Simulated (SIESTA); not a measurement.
MgZnO2 under changes of volume

One of the cells (12.324 Å³/atom); the others are scaled copies at fixed shape and fractional positions:

```xyz
4
Lattice="3.3057 0.0000 0.0000 -1.6529 2.8628 0.0000 0.0000 0.0000 5.2091" Properties=species:S:1:pos:R:3 pbc="T T T"
Zn    1.6529    0.9543    0.0166
Mg    0.0000    1.9085    2.5876
O     1.6529    0.9543    2.0281
O     0.0000    1.9085    4.5982
```

The cell comes from a database or a generator and needn't be the stable form of this composition.

| Item | Value |
| --- | --- |
| Program | SIESTA 5.4.2 |
| Functional | LDA |
| Potentials or basis | PseudoDojo 0.4 standard (LDA files) |
| Basis | DZP (energy shift 0.003 Ry; two zetas on semicore shells) |
| Grid cutoff | 800 Ry |
| Energy shift | 0.003 Ry |
| k mesh | 9 × 9 × 5 |
| Occupations | fermi-dirac, width 0.05 eV |
| Spin | no spin polarisation |

| volume (Å³/atom) | energy over the lowest point (meV/atom) | pressure (GPa) | gap on the mesh (eV) | largest force (eV/Å) |
| --- | --- | --- | --- | --- |
| 11.585 | 0.00 | 0.1 | 1.91 | 0.269 |
| 11.831 | 2.20 | -2.9 | 1.86 | 0.280 |
| 12.078 | ? | ? | ? | ? |
| 12.324 | 18.99 | -7.8 | 1.75 | 0.294 |
| 12.571 | 32.70 | -9.9 | 1.70 | 0.299 |
| 12.817 | 49.45 | -11.8 | 1.65 | 0.314 |
| 13.064 | 68.92 | -13.5 | 1.60 | 0.329 |

Problem. What does the run at 12.078 Å³/atom give?

Solution. Energy over the lowest point 8.68 meV/atom; pressure -5.5 GPa; gap on the mesh 1.80 eV; largest force 0.287 eV/Å.

Worked out: A Birch-Murnaghan fit of order 3 (a polynomial in V^(-2/3)) to the other rows has its minimum at 11.59 Å³/atom with B0 = V·E''(V) = 146 GPa and B' = 4.4 at fixed shape and positions, which overstates the stiffness. It gives 8.70 meV/atom at 12.078 Å³/atom, against the run's 8.68, and -dE/dV = -5.5 GPa, against -5.5. A straight line through the other rows of the gap, of slope -2.59 eV per unit of ln V (its deformation potential), gives 1.80 eV, against the run's 1.80.

Energies are extrapolated to zero smearing.

Caveats: short orbitals over semicore shells can move pressures by several GPa; the valence orbitals were made in a potential fitted to the semicore shell under them, which widens gaps by tenths of an eV or more; an odd mesh through Γ misses points on the zone boundary, where band edges often lie; the basis of atomic orbitals isn't converged, which shifts pressures, moduli and gaps.

Time and hardware: 7 timed runs behind this (LDA single point; inputs of 4 atoms) took 32 to 36 s of wall time each (median 35 s), on one thread of Arm Neoverse V2. Launch command of the longest: `siesta MgZnO2.fdf > MgZnO2.out 2>&1`. The hosts were shared, so the times are rough.
